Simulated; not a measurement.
Input, command and steps of a relaxation.

```yaml
crystal:
  lattice:
    - [3.1466768008, 0.0, 0.0]
    - [-1.5733384004, 2.725102047, 0.0]
    - [0.0, 0.0, 5.3002226429]
  atoms:
    - { symbol: Al, position: [0.0, 0.0, 0.9979927946] }
    - { symbol: Ga, position: [0.6666666667, 0.3333333333, 0.4957131339] }
    - { symbol: "N", position: [0.6666666667, 0.3333333333, 0.1141276159] }
    - { symbol: "N", position: [0.0, 0.0, 0.6285664655] }
basis:
  ecutwfc: 420
kpoints:
  mp_grid: { grid: [12, 12, 6] }
hamiltonian:
  xc: pbesol
scf:
  occupations: { method: gaussian, width: 0.02 }
output:
  forces: true
  stress: true
  eigenvalues: true
relax:
  adjacent_minimum: "off"
  f_tol: 0.008
  max_steps: 40
```

```bash
dft run input.yaml --threads 1 --pin off --max-ram 2560MiB --backend cpu --events-out ev --progress --plain --runs-dir out
```

Computed with DFT PBEsol, scalar-relativistic, plane waves, PAW.

Of 7 frames 7 are shown, positions in Å and forces in eV/Å; the SCF threshold varies from step to step. The mark taken_back stands on steps that the optimiser undid.

```xyz
4
Lattice="3.1467 0.0000 0.0000 -1.5733 2.7251 0.0000 0.0000 0.0000 5.3002" Properties=species:S:1:pos:R:3:forces:R:3 pbc="T T T" step=1 free_energy_over_end_meV_per_atom=0.34
Al    0.0000    0.0000    5.2896    0.0000    0.0000   -0.1249
Ga    1.5733    0.9084    2.6274    0.0000    0.0000   -0.1077
N     1.5733    0.9084    0.6049    0.0000    0.0000    0.0975
N     0.0000    0.0000    3.3315    0.0000    0.0000    0.1350
4
Lattice="3.1467 0.0000 0.0000 -1.5733 2.7251 0.0000 0.0000 0.0000 5.3002" Properties=species:S:1:pos:R:3:forces:R:3 pbc="T T T" step=2 free_energy_over_end_meV_per_atom=0.19
Al    0.0000    0.0000    5.2881    0.0000    0.0000   -0.0938
Ga    1.5733    0.9084    2.6258    0.0000    0.0000   -0.0784
N     1.5733    0.9084    0.6062    0.0000    0.0000    0.0751
N     0.0000    0.0000    3.3333    0.0000    0.0000    0.0971
4
Lattice="3.1467 0.0000 0.0000 -1.5733 2.7251 0.0000 0.0000 0.0000 5.3002" Properties=species:S:1:pos:R:3:forces:R:3 pbc="T T T" step=3 free_energy_over_end_meV_per_atom=0.00
Al    0.0000    0.0000    5.2835    0.0000    0.0000    0.0051
Ga    1.5733    0.9084    2.6215    0.0000    0.0000    0.0011
N     1.5733    0.9084    0.6109    0.0000    0.0000   -0.0126
N     0.0000    0.0000    3.3375    0.0000    0.0000    0.0065
4
Lattice="3.1467 0.0000 0.0000 -1.5733 2.7251 0.0000 0.0000 0.0000 5.3002" Properties=species:S:1:pos:R:3:forces:R:3 pbc="T T T" step=4 free_energy_over_end_meV_per_atom=0.00 taken_back
Al    0.0000    0.0000    5.2834    0.0000    0.0000    0.0058
Ga    1.5733    0.9084    2.6219    0.0000    0.0000   -0.0054
N     1.5733    0.9084    0.6097    0.0000    0.0000    0.0110
N     0.0000    0.0000    3.3383    0.0000    0.0000   -0.0115
4
Lattice="3.1467 0.0000 0.0000 -1.5733 2.7251 0.0000 0.0000 0.0000 5.3002" Properties=species:S:1:pos:R:3:forces:R:3 pbc="T T T" step=5 free_energy_over_end_meV_per_atom=0.00
Al    0.0000    0.0000    5.2835    0.0000    0.0000    0.0051
Ga    1.5733    0.9084    2.6215    0.0000    0.0000    0.0011
N     1.5733    0.9084    0.6109    0.0000    0.0000   -0.0126
N     0.0000    0.0000    3.3375    0.0000    0.0000    0.0065
4
Lattice="3.1467 0.0000 0.0000 -1.5733 2.7251 0.0000 0.0000 0.0000 5.3002" Properties=species:S:1:pos:R:3:forces:R:3 pbc="T T T" step=6 free_energy_over_end_meV_per_atom=0.00 taken_back
Al    0.0000    0.0000    5.2834    0.0000    0.0000    0.0057
Ga    1.5733    0.9084    2.6219    0.0000    0.0000   -0.0053
N     1.5733    0.9084    0.6097    0.0000    0.0000    0.0110
N     0.0000    0.0000    3.3383    0.0000    0.0000   -0.0115
4
Lattice="3.1467 0.0000 0.0000 -1.5733 2.7251 0.0000 0.0000 0.0000 5.3002" Properties=species:S:1:pos:R:3:forces:R:3 pbc="T T T" step=7 free_energy_over_end_meV_per_atom=0.00
Al    0.0000    0.0000    5.2837    0.0000    0.0000    0.0004
Ga    1.5733    0.9084    2.6217    0.0000    0.0000   -0.0001
N     1.5733    0.9084    0.6103    0.0000    0.0000   -0.0006
N     0.0000    0.0000    3.3378    0.0000    0.0000    0.0003
```

Time: 46 s on 1 thread of Arm Neoverse V2, with other jobs on the host, peak memory 0.39 GiB.